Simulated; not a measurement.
Ag$_{3}$SbS$_{3}$ in the program, relaxation

The input file (plane waves):

```yaml
crystal:
  lattice:
    - [5.52627227, 3.19059129, 2.906629]
    - [-5.52627227, 3.19059129, 2.906629]
    - [0.0, -6.3811926, 2.906629]
  atoms:
    - { symbol: Sb, position: [0.0, 0.0, 0.0] }
    - { symbol: Sb, position: [0.5, 0.5, 0.5] }
    - { symbol: Ag, position: [0.46, 0.265, 0.905] }
    - { symbol: Ag, position: [0.905, 0.46, 0.265] }
    - { symbol: Ag, position: [0.265, 0.905, 0.46] }
    - { symbol: Ag, position: [0.405, 0.765, 0.96] }
    - { symbol: Ag, position: [0.765, 0.96, 0.405] }
    - { symbol: Ag, position: [0.96, 0.405, 0.765] }
    - { symbol: S, position: [0.575, 0.24, 0.25] }
    - { symbol: S, position: [0.25, 0.575, 0.24] }
    - { symbol: S, position: [0.24, 0.25, 0.575] }
    - { symbol: S, position: [0.75, 0.74, 0.075] }
    - { symbol: S, position: [0.74, 0.075, 0.75] }
    - { symbol: S, position: [0.075, 0.75, 0.74] }
  symmetry: { tolerance: 0.0003 }
kpoints:
  mp_grid: { grid: [4, 4, 4], shift: [0, 0, 0] }
magnetization:
  spin_polarized: false
scf:
  occupations: { method: fermi_dirac }
  lower_state_search: "off"
hamiltonian:
  pseudopotentials: { kind: paw }
  xc: r2scan
basis:
  ecutwfc: 500
  fft_grid_basis: typed
relax:
  max_steps: 60
  f_tol: 0.03
output:
  forces: true
  stress: true
  eigenvalues: true
  bader: true
  populations: true
  elf: true
  write_potential: true
  volumetric_format: npy
  dos:
    e_range: [-12, 8]
    de: 0.05
    projected: { site_lists: { Ag: [Ag], S: [S], Sb: [Sb] } }
checkpoint:
  read: saved_state
```

Run with:

```bash
dft run input.yaml --threads 2 --pin off --max-ram 3584MiB --backend cpu --events-out ev --progress --plain --runs-dir out
```

Origin of the cell: a database entry, scaled a little.

The smearing width isn't typed, so it takes its default of 0.1 eV.

The saved state is a converged single point of the same cell.

Steps:

```json
{"step": "1", "ΔF (meV/atom)": "0.0", "max force component (eV/Å)": "0.220", "SCF iterations": "5", "step was": "accepted"}
{"step": "2", "ΔF (meV/atom)": "-2.9", "max force component (eV/Å)": "0.112", "SCF iterations": "6", "step was": "accepted"}
{"step": "3", "ΔF (meV/atom)": "-3.9", "max force component (eV/Å)": "0.027", "SCF iterations": "7", "step was": "accepted"}
{"step": "4", "ΔF (meV/atom)": "-4.6", "max force component (eV/Å)": "0.024", "SCF iterations": "7", "step was": "accepted"}
{"step": "5", "ΔF (meV/atom)": "-5.1", "max force component (eV/Å)": "0.033", "SCF iterations": "7", "step was": "accepted"}
{"step": "6", "ΔF (meV/atom)": "-5.2", "max force component (eV/Å)": "0.010", "SCF iterations": "7", "step was": "accepted"}
```

Before:

Space group R3c (No. 161); the run's cell has a = 7.012 Å, b = 7.012 Å, c = 7.012 Å, α = 104.02°, β = 104.02°, γ = 104.02°. Shortest distances: Ag–S 2.41 Å, S–Sb 2.46 Å, Ag–Ag 3.23 Å.

The relaxed structure.

Space group R3c (No. 161); the run's cell has a = 7.012 Å, b = 7.012 Å, c = 7.012 Å, α = 104.02°, β = 104.02°, γ = 104.02°. Shortest distances: Ag–S 2.44 Å, S–Sb 2.48 Å, Ag–Ag 3.18 Å, Ag–Sb 3.51 Å.

```xyz
14
Lattice="5.5263 3.1906 2.9066 -5.5263 3.1906 2.9066 0.0000 -6.3812 2.9066" Properties=species:S:1:pos:R:3 pbc="T T T"
Sb    0.0000    0.0000    0.0570
Sb    0.0000    0.0000    4.4169
Ag    1.1936   -3.5500    4.6532
Ag    2.4776    2.8087    4.6532
Ag   -3.6712    0.7413    4.6532
Ag   -1.8551   -2.4493    6.1065
Ag   -1.1936    2.8312    6.1065
Ag    3.0487   -0.3819    6.1065
S     1.9057    0.9594    3.1612
S    -1.7837    1.1707    3.1612
S    -0.1220   -2.1301    3.1612
S     0.1220    4.2511    4.6145
S     3.6206   -2.2312    4.6145
S    -3.7426   -2.0199    4.6145
```

| Quantity | Value |
| --- | --- |
| Free energy lowered by | 5.2 meV/atom |
| Final pressure | 1.03 GPa |
| Relaxation steps listed | 6 |

Caveats: no spin-orbit coupling, though heavy elements are present; the SCF threshold is looser than advised for a stress; the relaxation held the start's symmetry, so the end may be a saddle point.

The run took 6.2 min on 2 threads of Arm Neoverse V2, with other jobs on the host, peak memory 1.6 GiB, from a saved density.
